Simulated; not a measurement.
# TaO₂: a faulty run and its cure

The input below was meant for crystalline TaO₂, with PBE, plane waves and PAW.

```yaml
crystal:
  lattice:
    - [9.4621383771, 0.0, 0.0]
    - [0.0, 9.4621383771, 0.0]
    - [0.0, 0.0, 5.4350453629]
  atoms:
    - { symbol: Ta, position: [0.0, 0.0, 0.5] }
    - { symbol: Ta, position: [0.5, 0.5, 0.0] }
    - { symbol: O, position: [0.714724, 0.285276, 0.5] }
    - { symbol: O, position: [0.285276, 0.714724, 0.5] }
    - { symbol: O, position: [0.214724, 0.214724, 0.0] }
    - { symbol: O, position: [0.785276, 0.785276, 0.0] }
basis:
  ecutwfc: 420
kpoints:
  mp_grid: { grid: [2, 2, 4] }
hamiltonian:
  xc: pbe
scf:
  occupations: { method: gaussian, width: 0.1 }
  max_iter: 67
output:
  forces: true
  stress: true
  eigenvalues: true
```

Command:

```bash
dft run input.yaml --threads 1 --pin off --max-ram 2560MiB --backend cpu --events-out ev --progress --plain --runs-dir out
```

The program printed (HF is the Harris–Foulkes energy, dr2 the density residual in eV):

```text
band count auto-derived: 32, from the close of a first SCF at 31 (N_el = 50.0; filled up to band 25; 31 by the electrons, moments and atoms)
Pseudopotential: Ta, paw, valence charge 13, recommended cutoff 420 eV (normal)
Pseudopotential: O, paw, valence charge 6, recommended cutoff 420 eV (normal)
Crystal: 6 atoms, lattice volume = 486.611 Å³
Basis set: ecut = 420 eV, 9515 PW (Γ), exchange–correlation on 128×128×80 points (8 copies of the dense FFT grid, shifted against one another)
Bands: 31, of which v1, the nominal top of the filled ones, is band 25 counted from 1 (24 counted from 0)
Symmetry: 16 space group operations
Space group: P42/mnm (ITA 136), of the structure as read, at distance tolerance 7.9e-5 Å
k-points: 9 of 16
Initial density: superposition of atomic densities, corrected by the library's trained network
SCF iter   1: HF=-22097.712510 eV  Δρ=1.90e-1  dr2=4.41e2
SCF iter   2: HF=-22110.986329 eV  Δρ=1.44e-1  dr2=1.44e2
SCF iter   3: HF=-22107.994274 eV  Δρ=1.12e-1  dr2=1.24e2
SCF iter   4: HF=-22099.704021 eV  Δρ=8.35e-2  dr2=8.51e1
   ...
SCF iter  30: HF=-22094.491849 eV  Δρ=1.34e-5  dr2=1.71e-6
SCF iter  31: HF=-22094.491849 eV  Δρ=1.03e-5  dr2=8.55e-7
SCF iter  32: F=-22094.491849 eV  HF=-22094.491849 eV  Δρ=2.26e-6  dr2=1.28e-8
SCF 1, on 31 bands, converged in 32 iterations: F = -22094.491849 eV; the run's SCF on all bands comes behind
The result of the SCF on 31 bands, without a stress, told ahead of the SCF on all bands, whose result is the run's:
SCF converged after 32 iterations
the SCF continued from solved bands 1 time: it had met the step criteria, and a check or a search after that, or one behind its result, did not accept the state (scf_continued_from_solved_bands); the iterations above count all of it, but for earlier runs of one resumed from a density
Free energy (F): -22094.491849 eV
E sigma→0 (E₀):  -22094.365327 eV
Entropy (-TS):   -0.253046 eV (-42.174 meV/atom)
Fermi energy:    -3.708089 eV
--- Forces (eV/Å), atoms counted from 1 ---
  atom   1  Ta    -0.00000000     0.00000000     0.00000000
  atom   2  Ta    -0.00000000    -0.00000000     0.00000000
  atom   3  O     -0.12150840     0.12150840     0.00000000
  atom   4  O      0.12150840    -0.12150840     0.00000000
  atom   5  O     -0.12150840    -0.12150840     0.00000000
  atom   6  O      0.12150840     0.12150840     0.00000000
```

Question: The run converged, but its numbers aren't those of the intended crystal and state. Why?

Answer: The fault is lattice vectors in bohr read as angstrom. Every length is 1.89 times too long, so the atoms are nearly free. The cure is the vectors in angstrom.

The change to the input (which also takes the mesh and iteration limit of the reference run):

```diff
 crystal:
   lattice:
-    - [9.4621383771, 0.0, 0.0]
-    - [0.0, 9.4621383771, 0.0]
-    - [0.0, 0.0, 5.4350453629]
+    - [5.007146, 0.0, 0.0]
+    - [0.0, 5.007146, 0.0]
+    - [0.0, 0.0, 2.876101]
 kpoints:
-  mp_grid: { grid: [2, 2, 4] }
+  mp_grid: { grid: [8, 8, 12] }
 scf:
-  max_iter: 67
```

With the mended input the run converges and gives a pressure of -1.12 GPa, a largest force of 0.078 eV/Å. The faulty run's energy lay 7.57 eV per atom higher.

The mended run took 24 s on 1 thread of Intel(R) Xeon(R) Processor @ 2.50GHz (Skylake/Cascade Lake), with other jobs on the host, peak memory 0.46 GiB.